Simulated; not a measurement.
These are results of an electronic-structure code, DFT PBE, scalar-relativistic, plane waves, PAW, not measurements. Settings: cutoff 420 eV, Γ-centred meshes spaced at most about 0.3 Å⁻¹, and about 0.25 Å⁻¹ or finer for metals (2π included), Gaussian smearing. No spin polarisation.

All energies are static (0 K, no zero-point motion).

Compare these two cells of MgAu, each relaxed at this level.

A.

```yaml
crystal:
  lattice:
    - [4.62111, 0.00000, 0.00000]
    - [-2.31056, 4.00200, 0.00000]
    - [0.00000, 0.00000, 5.87862]
  atoms:
    - { symbol: Mg, position: [0.00000, 0.00000, 0.25624] }
    - { symbol: Mg, position: [0.00000, 0.00000, 0.74376] }
    - { symbol: Au, position: [0.66667, 0.33333, 0.50000] }
    - { symbol: Au, position: [0.33333, 0.66667, 0.50000] }
```

B.

```yaml
crystal:
  lattice:
    - [0.00000, 2.76016, 2.76016]
    - [2.76016, 0.00000, 2.76016]
    - [2.76016, 2.76016, 0.00000]
  atoms:
    - { symbol: Mg, position: [0.00000, 0.00000, 0.00000] }
    - { symbol: Au, position: [0.50000, 0.50000, 0.50000] }
```

Problem. Which is lower in energy, and by how much?

Solution. B is lower, by 265 meV/atom. A has space group P6/mmm (No. 191), 27.2 Å³/atom and no gap on its mesh; B has the rock salt type, space group Fm-3m (No. 225), 21.0 Å³/atom and no gap. Counting all near atoms (those within 1.25 times the shortest distance at each site; a plus sign parts nearer from farther groups), A has Mg 8, Au 3+6 and B has Mg 6, Au 6. The denser one is the lower, and pressure would at first widen the difference. In A, Mg has 2 Mg at 2.87–3.01 Å and 6 Au at 3.03 Å; around Au lie 3 Au at 2.67 Å and 6 Mg at 3.03 Å. In B, Mg is surrounded by 6 Au at 2.76 Å; Au has 6 Mg at 2.76 Å. Both come from invented guesses. The lowest form computed isn't among them: it has the caesium chloride type, space group Pm-3m (No. 221), 18.1 Å³/atom, is reached from a cell as deposited in COD and lies 240 meV/atom below the best shown.

These runs have no spin–orbit coupling, which can matter for Au. Cells relaxed within their symmetry can be saddle points. Some structure types and database cells were kept out of the candidates from the start, so a known form may be missing.
